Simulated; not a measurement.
LaSb:

```
CELL_PARAMETERS angstrom
0.00000 3.24500 3.24500
3.24500 0.00000 3.24500
3.24500 3.24500 0.00000
ATOMIC_POSITIONS crystal
La 0.00000 0.00000 0.00000
Sb 0.50000 0.50000 0.50000
```

Base run:

```yaml
Program: an electronic-structure code
Functional: LDA
Potentials_or_basis: all-electron LAPW, scalar-relativistic
Cutoff: 162 eV (chosen from the basis error)
Basis_error_allowed: 0.001 eV/atom
k_mesh: 7 × 7 × 7
Occupations: fermi-dirac, width 0.05 eV
Spin: no spin polarisation
```

Its results: pressure -2.3 GPa.

Problem. The run is repeated on the same cell with these changes: functional from LDA to PBEsol. What comes out?

Solution. Pressure -0.9 GPa.

PBEsol binds less tightly than LDA, so the same cell stands under more pressure.

Of two timed runs behind this (inputs of 2 atoms), the shorter took 4.5 s of wall time and the longer 4.6 s, on 2 threads of AMD EPYC 7R43 (Zen 3). The hosts were shared with other jobs. The program was a development build.
